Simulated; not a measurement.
Input file:

```yaml
crystal:
  lattice:
    - [3.1830776023, 0.0, 0.0]
    - [-1.5915388012, 2.7566260658, 0.0]
    - [0.0, 0.0, 21.5970919705]
  atoms:
    - { symbol: "N", position: [0.3333333333, 0.6666666667, 0.023151265] }
    - { symbol: Hf, position: [-0.3333333333, 0.3333333333, 0.0833207541] }
    - { symbol: "N", position: [0.0, 1.0, 0.1434902432] }
    - { symbol: Hf, position: [-0.6666666667, 0.6666666667, 0.2036597323] }
    - { symbol: "N", position: [-0.3333333333, 1.3333333333, 0.2638292214] }
    - { symbol: Hf, position: [-1.0, 1.0, 0.3239987104] }
    - { symbol: "N", position: [-0.6666666667, 1.6666666667, 0.3841681995] }
    - { symbol: Hf, position: [-1.3333333333, 1.3333333333, 0.4443376886] }
    - { symbol: Li, position: [-1.3333333333, 1.3333333333, 0.5888015824] }
    - { symbol: Li, position: [-1.6666666667, 1.6666666667, 0.7020990895] }
    - { symbol: Li, position: [-1.3333333333, 1.3333333333, 0.8153965966] }
    - { symbol: Li, position: [-1.6666666667, 1.6666666667, 0.9286941037] }
basis:
  ecutwfc: 420
kpoints:
  mp_grid: { grid: [12, 12, 2] }
hamiltonian:
  xc: pbesol
scf:
  occupations: { method: gaussian, width: 0.1 }
output:
  forces: true
  stress: true
  eigenvalues: true
  populations: true
relax:
  adjacent_minimum: "off"
  f_tol: 0.02
  max_steps: 70
  cell: { fix: [a, b, gamma, alpha, beta], stress_tol: 0.15 }
```

Command:
```bash
dft run input.yaml --threads 2 --pin off --max-ram 5120MiB --backend cpu --events-out ev --progress --plain --runs-dir out
```

All numbers below come from DFT PBEsol, scalar-relativistic, plane waves, PAW.

Abridged output:

```
Pseudopotentials: kind: paw
Pseudopotential: N, paw, valence charge 5, recommended cutoff 420 eV (normal)
Pseudopotential: Hf, paw, valence charge 26, recommended cutoff 420 eV (normal)
Pseudopotential: Li, paw, valence charge 3, recommended cutoff 420 eV (normal)
Functional definition: PBEsol
Crystal: 12 atoms, lattice volume = 189.505 Å³
Basis set: ecut = 420 eV, 3721 PW (Γ), exchange–correlation on 48×48×300 points (8 copies of the dense FFT grid, shifted against one another)
Bands: 82, of which v1, the nominal top of the filled ones, is band 68 counted from 1 (67 counted from 0)
Symmetry: 6 space group operations
Space group: P3m1 (ITA 156), of the structure as read, at distance tolerance 5.7e-5 Å
k-points: 38 of 288 (time reversal used)
Initial density: superposition of atomic densities (neutral atoms: chi_scale 0, normalization atom), corrected by the library's trained network
Initial wavefunctions: pseudopotential atomic-orbital guess
Functional: x = pbesol(κ = 0.804, μ = 0.12345679), c = pbesol(β = 0.046)
SCF iter   1: F=—  HF=-64730.280995 eV  |F-HF|=—  |Δ(HF+E_count)|=         —  Δρ=1.08e-2  dr2=9.75e0  ethr=1.77e-3  ⟨swp⟩=5.4  Hψ=10298  notcnv=0  defer=24
SCF iter   2: F=—  HF=-64730.395781 eV  |F-HF|=—  |Δ(HF+E_count)|=   1.15e-1  Δρ=1.60e-2  dr2=1.36e1  ethr=1.77e-3  ⟨swp⟩=2.1  Hψ=4086  notcnv=0  defer=281
SCF iter   3: F=—  HF=-64730.096856 eV  |F-HF|=—  |Δ(HF+E_count)|=   2.99e-1  Δρ=4.06e-3  dr2=1.25e0  ethr=1.77e-3  ⟨swp⟩=2.0  Hψ=3453  notcnv=0  defer=277
SCF iter   4: F=—  HF=-64730.073054 eV  |F-HF|=—  |Δ(HF+E_count)|=   2.38e-2  Δρ=7.78e-4  dr2=1.43e-2  ethr=9.17e-4  ⟨swp⟩=1.1  Hψ=3296  notcnv=0  defer=281
SCF iter   5: F=—  HF=-64730.072565 eV  |F-HF|=—  |Δ(HF+E_count)|=   4.90e-4  Δρ=2.25e-4  dr2=8.66e-4  ethr=1.05e-5  ⟨swp⟩=2.0  Hψ=4073  notcnv=0  defer=281
SCF iter   6: F=—  HF=-64730.072518 eV  |F-HF|=—  |Δ(HF+E_count)|=   4.66e-5  Δρ=1.06e-4  dr2=2.16e-4  ethr=6.37e-7  ⟨swp⟩=2.0  Hψ=4052  notcnv=0  defer=281
SCF iter   7: F=—  HF=-64730.072508 eV  |F-HF|=—  |Δ(HF+E_count)|=   9.93e-6  Δρ=4.42e-5  dr2=3.77e-5  ethr=1.58e-7  ⟨swp⟩=1.7  Hψ=3029  notcnv=0  defer=281
SCF iter   8: F=—  HF=-64730.072273 eV  |F-HF|=—  |Δ(HF+E_count)|=   2.35e-4  Δρ=1.46e-5  dr2=3.50e-6  ethr=2.77e-8  ⟨swp⟩=1.2  Hψ=2933  notcnv=0  defer=282
SCF iter   9: F=—  HF=-64730.072273 eV  |F-HF|=—  |Δ(HF+E_count)|=   1.78e-8  Δρ=5.67e-6  dr2=4.00e-7  ethr=2.57e-9  ⟨swp⟩=2.1  Hψ=3998  notcnv=0  defer=282
SCF iter  10: F=-64730.072273 eV  HF=-64730.072273 eV  |F-HF|=6.55e-9  |Δ(HF+E_count)|=   3.10e-8  Δρ=2.06e-6  dr2=1.07e-8  ethr=7.35e-11  ⟨swp⟩=12.7  Hψ=15567  notcnv=0
SCF 1 converged in 10 iterations: F = -64730.072273 eV  dr2 = 1.07e-8
relax step   1: F+E_penalty+E_count = -64730.07227320 eV  Δ(F+E_penalty+E_count) = +0.000e0 eV  max|allowed force component| = 5.655e0 eV/Å  Δτ_max = 0.0000 Å  P = -3.291 GPa  Ω = 189.505 Å³  fix = [a, b, alpha, beta, gamma]  reactions: a -1.875, b -1.875 GPa (10 SCF iters, dr2 threshold 1.00e-7 eV, accepted)
Crystal: 12 atoms, lattice volume = 186.953 Å³
Basis set: ecut = 420 eV, 3695 PW (Γ), exchange–correlation on 48×48×300 points (8 copies of the dense FFT grid, shifted against one another)
Initial density: handed on by an earlier stage of this run
Initial wavefunctions: those handed on with the density
SCF iter   1: F=—  HF=-64731.983176 eV  |F-HF|=—  |Δ(HF+E_count)|=         —  Δρ=2.44e-2  dr2=2.86e1  ethr=3.10e-3  ⟨swp⟩=7.8  Hψ=12725  notcnv=0  defer=36
SCF iter   2: F=—  HF=-64731.506366 eV  |F-HF|=—  |Δ(HF+E_count)|=   4.77e-1  Δρ=2.64e-2  dr2=2.54e0  ethr=3.10e-3  ⟨swp⟩=3.0  Hψ=5963  notcnv=0  defer=289
SCF iter   3: F=—  HF=-64731.134320 eV  |F-HF|=—  |Δ(HF+E_count)|=   3.72e-1  Δρ=4.00e-3  dr2=4.14e-1  ethr=1.87e-3  ⟨swp⟩=2.9  Hψ=5653  notcnv=0  defer=296
SCF iter   4: F=—  HF=-64731.117481 eV  |F-HF|=—  |Δ(HF+E_count)|=   1.68e-2  Δρ=1.69e-3  dr2=9.38e-3  ethr=3.05e-4  ⟨swp⟩=2.0  Hψ=3380  notcnv=0  defer=297
SCF iter   5: F=—  HF=-64731.115335 eV  |F-HF|=—  |Δ(HF+E_count)|=   2.15e-3  Δρ=4.96e-4  dr2=1.03e-3  ethr=6.89e-6  ⟨swp⟩=2.0  Hψ=5267  notcnv=0  defer=297
SCF iter   6: F=—  HF=-64731.114857 eV  |F-HF|=—  |Δ(HF+E_count)|=   4.78e-4  Δρ=2.23e-4  dr2=2.76e-4  ethr=7.55e-7  ⟨swp⟩=2.0  Hψ=5393  notcnv=0  defer=297
SCF iter   7: F=—  HF=-64731.114845 eV  |F-HF|=—  |Δ(HF+E_count)|=   1.22e-5  Δρ=7.62e-5  dr2=7.29e-5  ethr=2.03e-7  ⟨swp⟩=2.0  Hψ=3540  notcnv=0  defer=297
SCF iter   8: F=—  HF=-64731.114844 eV  |F-HF|=—  |Δ(HF+E_count)|=   9.74e-7  Δρ=2.04e-5  dr2=6.96e-6  ethr=5.36e-8  ⟨swp⟩=1.8  Hψ=3014  notcnv=0  defer=297
SCF iter   9: F=-64731.114843 eV  HF=-64731.114844 eV  |F-HF|=5.04e-7  |Δ(HF+E_count)|=   2.30e-8  Δρ=7.58e-6  dr2=4.30e-7  ethr=8.82e-10  ⟨swp⟩=12.6  Hψ=16150  notcnv=0
SCF 2 converged in 9 iterations: F = -64731.114843 eV  dr2 = 4.30e-7
relax step   2: F+E_penalty+E_count = -64731.11484318 eV  Δ(F+E_penalty+E_count) = -1.043e0 eV  max|allowed force component| = 8.487e-1 eV/Å  Δτ_max = 0.1949 Å  P = -0.927 GPa  Ω = 186.953 Å³  energy of the carried Pulay correction = +3.966e-3 eV  fix = [a, b, alpha, beta, gamma]  reactions: a -0.488, b -0.488 GPa (9 SCF iters, dr2 threshold 1.20e-6 eV, accepted)
Crystal: 12 atoms, lattice volume = 185.130 Å³
Basis set: ecut = 420 eV, 3623 PW (Γ), exchange–correlation on 48×48×300 points (8 copies of the dense FFT grid, shifted against one another)
SCF iter   1: F=—  HF=-64731.312268 eV  |F-HF|=—  |Δ(HF+E_count)|=         —  Δρ=9.58e-3  dr2=2.24e0  ethr=1.61e-3  ⟨swp⟩=1.9  Hψ=13830  notcnv=0
SCF iter   2: F=—  HF=-64731.215903 eV  |F-HF|=—  |Δ(HF+E_count)|=   9.64e-2  Δρ=7.80e-3  dr2=2.07e-1  ethr=1.61e-3  ⟨swp⟩=3.8  Hψ=6197  notcnv=0
SCF iter   3: F=—  HF=-64731.182716 eV  |F-HF|=—  |Δ(HF+E_count)|=   3.32e-2  Δρ=3.09e-3  dr2=4.08e-2  ethr=1.52e-4  ⟨swp⟩=2.9  Hψ=5981  notcnv=0  defer=292
SCF iter   4: F=—  HF=-64731.176414 eV  |F-HF|=—  |Δ(HF+E_count)|=   6.30e-3  Δρ=6.05e-4  dr2=4.78e-3  ethr=3.00e-5  ⟨swp⟩=2.0  Hψ=4923  notcnv=0  defer=292
SCF iter   5: F=—  HF=-64731.176112 eV  |F-HF|=—  |Δ(HF+E_count)|=   3.02e-4  Δρ=2.08e-4  dr2=1.42e-4  ethr=3.52e-6  ⟨swp⟩=2.0  Hψ=4780  notcnv=0  defer=292
SCF iter   6: F=—  HF=-64731.175888 eV  |F-HF|=—  |Δ(HF+E_count)|=   2.24e-4  Δρ=5.75e-5  dr2=7.01e-6  ethr=1.05e-7  ⟨swp⟩=2.0  Hψ=5454  notcnv=0  defer=292
SCF iter   7: F=—  HF=-64731.175887 eV  |F-HF|=—  |Δ(HF+E_count)|=   5.75e-7  Δρ=2.26e-5  dr2=1.41e-6  ethr=8.82e-10  ⟨swp⟩=11.7  Hψ=17948  notcnv=0
SCF iter   8: F=-64731.175887 eV  HF=-64731.175887 eV  |F-HF|=1.05e-7  |Δ(HF+E_count)|=   9.95e-8  Δρ=6.43e-6  dr2=1.39e-7  ethr=8.82e-10  ⟨swp⟩=4.4  Hψ=11208  notcnv=0
SCF 3 converged in 8 iterations: F = -64731.175887 eV  dr2 = 1.39e-7
relax step   3: F+E_penalty+E_count = -64731.17588722 eV  Δ(F+E_penalty+E_count) = -6.104e-2 eV  max|allowed force component| = 5.773e-1 eV/Å  Δτ_max = 0.1939 Å  P = -0.198 GPa  Ω = 185.130 Å³  energy of the carried Pulay correction = +6.832e-3 eV  fix = [a, b, alpha, beta, gamma]  reactions: a -0.378, b -0.378 GPa (8 SCF iters, dr2 threshold 1.20e-6 eV, accepted)
Crystal: 12 atoms, lattice volume = 186.288 Å³
Basis set: ecut = 420 eV, 3671 PW (Γ), exchange–correlation on 48×48×300 points (8 copies of the dense FFT grid, shifted against one another)
SCF iter   1: F=—  HF=-64731.284285 eV  |F-HF|=—  |Δ(HF+E_count)|=         —  Δρ=6.55e-3  dr2=2.67e0  ethr=2.02e-3  ⟨swp⟩=1.6  Hψ=12486  notcnv=0
SCF iter   2: F=—  HF=-64731.231237 eV  |F-HF|=—  |Δ(HF+E_count)|=   5.30e-2  Δρ=4.77e-3  dr2=5.42e-1  ethr=1.96e-3  ⟨swp⟩=3.1  Hψ=4399  notcnv=0  defer=23
SCF iter   3: F=—  HF=-64731.210307 eV  |F-HF|=—  |Δ(HF+E_count)|=   2.09e-2  Δρ=1.31e-3  dr2=1.01e-2  ethr=3.99e-4  ⟨swp⟩=2.0  Hψ=3998  notcnv=0  defer=266
SCF iter   4: F=—  HF=-64731.209011 eV  |F-HF|=—  |Δ(HF+E_count)|=   1.30e-3  Δρ=4.55e-4  dr2=2.39e-3  ethr=7.46e-6  ⟨swp⟩=2.0  Hψ=4889  notcnv=0  defer=266
SCF iter   5: F=—  HF=-64731.208632 eV  |F-HF|=—  |Δ(HF+E_count)|=   3.79e-4  Δρ=1.21e-4  dr2=1.43e-4  ethr=1.75e-6  ⟨swp⟩=2.0  Hψ=4406  notcnv=0  defer=266
SCF iter   6: F=—  HF=-64731.208498 eV  |F-HF|=—  |Δ(HF+E_count)|=   1.34e-4  Δρ=4.99e-5  dr2=9.11e-6  ethr=1.05e-7  ⟨swp⟩=2.1  Hψ=4845  notcnv=0  defer=278
SCF iter   7: F=-64731.208497 eV  HF=-64731.208497 eV  |F-HF|=5.65e-8  |Δ(HF+E_count)|=   3.78e-7  Δρ=1.56e-5  dr2=2.60e-7  ethr=8.82e-10  ⟨swp⟩=10.4  Hψ=15414  notcnv=0
SCF 4 converged in 7 iterations: F = -64731.208497 eV  dr2 = 2.60e-7
relax step   4: F+E_penalty+E_count = -64731.20849743 eV  Δ(F+E_penalty+E_count) = -3.261e-2 eV  max|allowed force component| = 2.198e-1 eV/Å  Δτ_max = 0.0727 Å  P = -0.236 GPa  Ω = 186.288 Å³  energy of the carried Pulay correction = +5.007e-3 eV  fix = [a, b, alpha, beta, gamma]  reactions: a -0.190, b -0.190 GPa (7 SCF iters, dr2 threshold 1.20e-6 eV, accepted)
Crystal: 12 atoms, lattice volume = 186.080 Å³
SCF iter   1: F=—  HF=-64731.222466 eV  |F-HF|=—  |Δ(HF+E_count)|=         —  Δρ=2.11e-3  dr2=4.67e-1  ethr=3.47e-4  ⟨swp⟩=1.3  Hψ=11590  notcnv=0
SCF iter   2: F=—  HF=-64731.215150 eV  |F-HF|=—  |Δ(HF+E_count)|=   7.32e-3  Δρ=1.23e-3  dr2=1.00e-1  ethr=3.43e-4  ⟨swp⟩=1.0  Hψ=3116  notcnv=0
SCF iter   3: F=—  HF=-64731.213148 eV  |F-HF|=—  |Δ(HF+E_count)|=   2.00e-3  Δρ=4.17e-4  dr2=1.70e-3  ethr=7.38e-5  ⟨swp⟩=1.0  Hψ=3246  notcnv=0
SCF iter   4: F=—  HF=-64731.213023 eV  |F-HF|=—  |Δ(HF+E_count)|=   1.25e-4  Δρ=1.29e-4  dr2=1.60e-4  ethr=1.25e-6  ⟨swp⟩=2.0  Hψ=4661  notcnv=0
SCF iter   5: F=—  HF=-64731.212888 eV  |F-HF|=—  |Δ(HF+E_count)|=   1.35e-4  Δρ=3.10e-5  dr2=1.25e-5  ethr=1.17e-7  ⟨swp⟩=2.0  Hψ=4576  notcnv=0
SCF iter   6: F=—  HF=-64731.212887 eV  |F-HF|=—  |Δ(HF+E_count)|=   5.41e-7  Δρ=1.17e-5  dr2=1.36e-6  ethr=8.82e-10  ⟨swp⟩=8.4  Hψ=14092  notcnv=0
SCF iter   7: F=-64731.212887 eV  HF=-64731.212887 eV  |F-HF|=5.83e-8  |Δ(HF+E_count)|=   2.62e-8  Δρ=3.95e-6  dr2=6.93e-8  ethr=8.82e-10  ⟨swp⟩=4.3  Hψ=10120  notcnv=0
SCF 5 converged in 7 iterations: F = -64731.212887 eV  dr2 = 6.93e-8
relax step   5: F+E_penalty+E_count = -64731.21288719 eV  Δ(F+E_penalty+E_count) = -4.390e-3 eV  max|allowed force component| = 6.230e-2 eV/Å  Δτ_max = 0.0297 Å  P = -0.143 GPa  Ω = 186.080 Å³  energy of the carried Pulay correction = +5.334e-3 eV  fix = [a, b, alpha, beta, gamma]  reactions: a -0.261, b -0.261 GPa (7 SCF iters, dr2 threshold 1.20e-6 eV, accepted)
Crystal: 12 atoms, lattice volume = 186.184 Å³
SCF iter   1: F=—  HF=-64731.213057 eV  |F-HF|=—  |Δ(HF+E_count)|=         —  Δρ=1.92e-4  dr2=1.54e-3  ethr=1.11e-6  ⟨swp⟩=1.0  Hψ=11009  notcnv=0
SCF iter   2: F=—  HF=-64731.213027 eV  |F-HF|=—  |Δ(HF+E_count)|=   2.97e-5  Δρ=8.13e-5  dr2=4.46e-5  ethr=1.11e-6  ⟨swp⟩=1.0  Hψ=3117  notcnv=0
SCF iter   3: F=—  HF=-64731.212916 eV  |F-HF|=—  |Δ(HF+E_count)|=   1.11e-4  Δρ=5.20e-5  dr2=8.73e-6  ethr=3.28e-8  ⟨swp⟩=2.0  Hψ=5303  notcnv=0
SCF iter   4: F=—  HF=-64731.212912 eV  |F-HF|=—  |Δ(HF+E_count)|=   3.42e-6  Δρ=1.14e-5  dr2=1.02e-6  ethr=6.42e-9  ⟨swp⟩=2.0  Hψ=5291  notcnv=0
SCF iter   5: F=-64731.212912 eV  HF=-64731.212912 eV  |F-HF|=1.27e-7  |Δ(HF+E_count)|=   6.87e-8  Δρ=3.87e-6  dr2=1.08e-7  ethr=1.78e-10  ⟨swp⟩=6.7  Hψ=12713  notcnv=0
SCF 6 converged in 5 iterations: F = -64731.212912 eV  dr2 = 1.08e-7
relax step   6: F+E_penalty+E_count = -64731.21291207 eV  Δ(F+E_penalty+E_count) = -2.488e-5 eV  max|allowed force component| = 5.471e-3 eV/Å  Δτ_max = 0.0047 Å  P = -0.179 GPa  Ω = 186.184 Å³  energy of the carried Pulay correction = +5.172e-3 eV  fix = [a, b, alpha, beta, gamma]  reactions: a -0.268, b -0.268 GPa (5 SCF iters, dr2 threshold 2.43e-7 eV, accepted)
Basis set: ecut = 420 eV, 3671 PW (Γ), exchange–correlation on 48×48×288 points (8 copies of the dense FFT grid, shifted against one another)
Initial wavefunctions: pseudopotential atomic-orbital guess (no wavefunctions were taken with the density)
SCF iter   1: F=—  HF=-64731.208425 eV  |F-HF|=—  |Δ(HF+E_count)|=         —  Δρ=7.70e-5  dr2=2.00e-6  ethr=6.90e-8  ⟨swp⟩=4.0  Hψ=19831  notcnv=0
SCF iter   2: F=—  HF=-64731.208436 eV  |F-HF|=—  |Δ(HF+E_count)|=   1.10e-5  Δρ=3.14e-5  dr2=1.90e-6  ethr=1.47e-9  ⟨swp⟩=2.5  Hψ=6047  notcnv=0
SCF iter   3: F=—  HF=-64731.208435 eV  |F-HF|=—  |Δ(HF+E_count)|=   1.06e-6  Δρ=1.24e-5  dr2=7.69e-7  ethr=1.39e-9  ⟨swp⟩=2.1  Hψ=5764  notcnv=0
SCF iter   4: F=—  HF=-64731.208435 eV  |F-HF|=—  |Δ(HF+E_count)|=   2.36e-7  Δρ=2.75e-6  dr2=1.73e-8  ethr=5.65e-10  ⟨swp⟩=2.0  Hψ=5440  notcnv=0
SCF iter   5: F=-64731.208435 eV  HF=-64731.208435 eV  |F-HF|=1.02e-9  |Δ(HF+E_count)|=   6.21e-9  Δρ=4.57e-7  dr2=6.21e-10  ethr=1.00e-12  ⟨swp⟩=5.3  Hψ=16433  notcnv=0
SCF 7 converged in 5 iterations: F = -64731.208435 eV  dr2 = 6.21e-10
SCF converged after 5 iterations
Free energy (F): -64731.208435 eV
Harris-Foulkes:  -64731.208435 eV  (|F-HF|=1.02e-9)
Internal energy: -64731.189530 eV  (E = F + TS)
E sigma→0 (E₀):  -64731.198983 eV
Entropy (-TS):   -0.018905 eV (-1.575 meV/atom)
Fermi energy:    11.733955 eV
--- Per-component energies (eV) ---
  E_band       = -957.823561
  E_kinetic    = 2308.875947
  E_local      = -139568.301423  (includes V_loc(G=0)·N_el)
  E_nonlocal   = -4902.236682
  E_hartree    = 68537.280199
  E_xc         = -1473.284960
  E_vxc        = -1425.954660  (∫ρ·V_xc dr)
  E_paw        = -27797.669154  (= ΣΔE_a)
  E_vpaw       = 5555.236043  (= ΣTr[D̂ρ^β])
  E_aug_tail   = 0.000425  (compensation charges beyond the density's cutoff)
  E_ewald      = 38159.029357
  E_core_change = 5.116762  (= ΣΔE_core)
  E_smearing   = -0.018905  (= −TS)
--- Forces (eV/Å), atoms counted from 1 ---
  atom   1  N      0.00000000     0.00000000    -0.00053876
  atom   2  Hf     0.00000000     0.00000000     0.00334841
  atom   3  N      0.00000000     0.00000000    -0.00144012
  atom   4  Hf     0.00000000     0.00000000     0.00165297
  atom   5  N      0.00000000     0.00000000    -0.00229914
  atom   6  Hf     0.00000000     0.00000000    -0.00137855
  atom   7  N      0.00000000     0.00000000     0.00583553
  atom   8  Hf     0.00000000     0.00000000    -0.00346504
  atom   9  Li     0.00000000     0.00000000     0.00000469
  atom  10  Li     0.00000000     0.00000000     0.00038526
  atom  11  Li     0.00000000     0.00000000     0.00010518
  atom  12  Li     0.00000000     0.00000000    -0.00221698
--- Stress (GPa, compression-positive) ---
       -0.287972       0.000000       0.000000
        0.000000      -0.287972       0.000000
        0.000000       0.000000      -0.065420
  P = ⅓ Tr σ = -0.2138 GPa (-2.138 kbar)
--- Band table (eV; the first three rows and the last of 38) ---
  k-point 0: bands = ["-50.8905", "-50.7597", "-50.4255", "-50.3760", "-34.3350", "-34.2960", "-34.2880", "-33.9167", "-20.0729", "-19.6963", "-19.3720", "-19.3720", "-19.2739", "-19.2442", "-19.2442", "-19.1536", "-18.8462", "-18.8462", "-18.7871", "-18.7871", "-5.3388", "-4.4709", "-3.6200", "-2.5246", "-0.8180", "-0.8173", "-0.8173", "-0.7856", "-0.7612", "-0.7612", "-0.7331", "-0.6911", "-0.6911", "-0.6827", "-0.6379", "-0.6345", "-0.6345", "-0.6028", "-0.3828", "-0.3709", "-0.3709", "-0.3520", "-0.3520", "-0.3395", "-0.2746", "-0.2704", "-0.2704", "-0.2633", "-0.2274", "-0.2274", "-0.1651", "-0.0943", "3.5143", "5.0564", "5.8998", "5.8998", "6.5517", "6.7427", "6.7427", "7.7126", "7.712 ...
  k-point 1: bands = ["-50.8905", "-50.7597", "-50.4255", "-50.3760", "-34.3350", "-34.2960", "-34.2880", "-33.9167", "-20.0729", "-19.6963", "-19.3720", "-19.3720", "-19.2739", "-19.2442", "-19.2442", "-19.1536", "-18.8462", "-18.8462", "-18.7871", "-18.7871", "-5.3388", "-4.4709", "-3.6200", "-2.5246", "-0.8180", "-0.8173", "-0.8173", "-0.7856", "-0.7612", "-0.7612", "-0.7331", "-0.6911", "-0.6911", "-0.6827", "-0.6379", "-0.6345", "-0.6345", "-0.6028", "-0.3828", "-0.3709", "-0.3709", "-0.3520", "-0.3520", "-0.3395", "-0.2746", "-0.2704", "-0.2704", "-0.2633", "-0.2274", "-0.2274", "-0.1651", "-0.0943", "3.5142", "5.0564", "5.8997", "5.8997", "6.5519", "6.7428", "6.7428", "7.7127", "7.712 ...
  k-point 2: bands = ["-50.8875", "-50.7568", "-50.4229", "-50.3730", "-34.3344", "-34.2955", "-34.2875", "-33.9162", "-20.0532", "-19.6939", "-19.4263", "-19.3846", "-19.3151", "-19.2546", "-19.2439", "-19.1508", "-18.9021", "-18.8578", "-18.8314", "-18.7967", "-5.2146", "-4.3933", "-3.6173", "-2.5345", "-0.8158", "-0.8141", "-0.8138", "-0.7830", "-0.7639", "-0.7617", "-0.7384", "-0.6892", "-0.6883", "-0.6797", "-0.6409", "-0.6350", "-0.6345", "-0.6080", "-0.3838", "-0.3691", "-0.3685", "-0.3546", "-0.3522", "-0.3355", "-0.2723", "-0.2690", "-0.2678", "-0.2674", "-0.2309", "-0.2281", "-0.1706", "-0.0955", "3.6606", "5.0168", "5.9585", "5.9774", "6.2744", "6.7816", "7.0084", "7.2417", "7.697 ...
  k-point 37: bands = ["-50.8400", "-50.7113", "-50.3814", "-50.3255", "-34.3256", "-34.2875", "-34.2796", "-33.9077", "-19.9495", "-19.9319", "-19.8631", "-19.7508", "-19.5985", "-19.5494", "-19.4049", "-19.3422", "-19.2573", "-19.1749", "-19.1449", "-19.1291", "-3.8254", "-3.7947", "-3.3706", "-1.9804", "-0.8174", "-0.7863", "-0.7854", "-0.7661", "-0.7599", "-0.7416", "-0.7283", "-0.6857", "-0.6631", "-0.6607", "-0.6419", "-0.6276", "-0.6126", "-0.6041", "-0.3815", "-0.3768", "-0.3693", "-0.3428", "-0.3374", "-0.2965", "-0.2887", "-0.2649", "-0.2632", "-0.2481", "-0.2426", "-0.2028", "-0.1975", "-0.1009", "4.6892", "4.8531", "5.3587", "5.4638", "6.2328", "6.2812", "6.3830", "6.4678", "6.58 ...
--- Relaxed structure (6 steps of the walk, 6 accepted, 1 SCFs on fresh bases) ---
  F+E_penalty+E_count = -64731.20843509 eV   max|allowed force component| = 5.836e-3 eV/Å   (the final SCF, on the basis selected at the relaxed cell)
  cell:  # Å, volume = 186.1835 Å³
    - [3.18307760, 0.0, 0.0]
    - [-1.59153880, 2.75662606, 0.0]
    - [0.0, 0.0, 21.21856971]
  atoms:
    - { symbol: N, position: [0.33333333, 0.66666666, 0.02817828] }
    - { symbol: Hf, position: [-0.33333333, 0.33333333, 0.07288272] }
    - { symbol: N, position: [0.0, 1.0, 0.14131678] }
    - { symbol: Hf, position: [-0.66666666, 0.66666666, 0.20208734] }
    - { symbol: N, position: [-0.33333333, 1.33333333, 0.26318538] }
    - { symbol: Hf, position: [-0.99999999, 1.0, 0.32585606] }
    - { symbol: N, position: [-0.66666666, 1.66666666, 0.38584176] }
    - { symbol: Hf, position: [-1.33333333, 1.33333333, 0.44515870] }
    - { symbol: Li, position: [-1.33333333, 1.33333333, 0.57993965] }
    - { symbol: Li, position: [-1.66666666, 1.66666666, 0.70112264] }
    - { symbol: Li, position: [-1.33333333, 1.33333333, 0.81948681] }
    - { symbol: Li, position: [-1.66666666, 1.66666666, 0.93989099] }
--- Löwdin populations: 12 sites ---
  site symbol q [e]
     0      N      5.8266
     1     Hf     25.0936
     2      N      5.7029
     3     Hf     25.2642
     4      N      5.6469
     5     Hf     25.3412
     6      N      5.5915
     7     Hf     25.7261
     8     Li      2.7334
     9     Li      2.9218
    10     Li      2.8870
    11     Li      2.5974
  spilling = 0.004907 (of n_electrons = 136.000000)
```

The relaxation met its thresholds.

The run took 76 s on 2 threads of AMD EPYC 9R45 96-Core Processor (Zen 5), with other jobs on the host, peak memory 0.85 GiB.

Spin–orbit coupling is left out, which can shift energies with elements as heavy as these.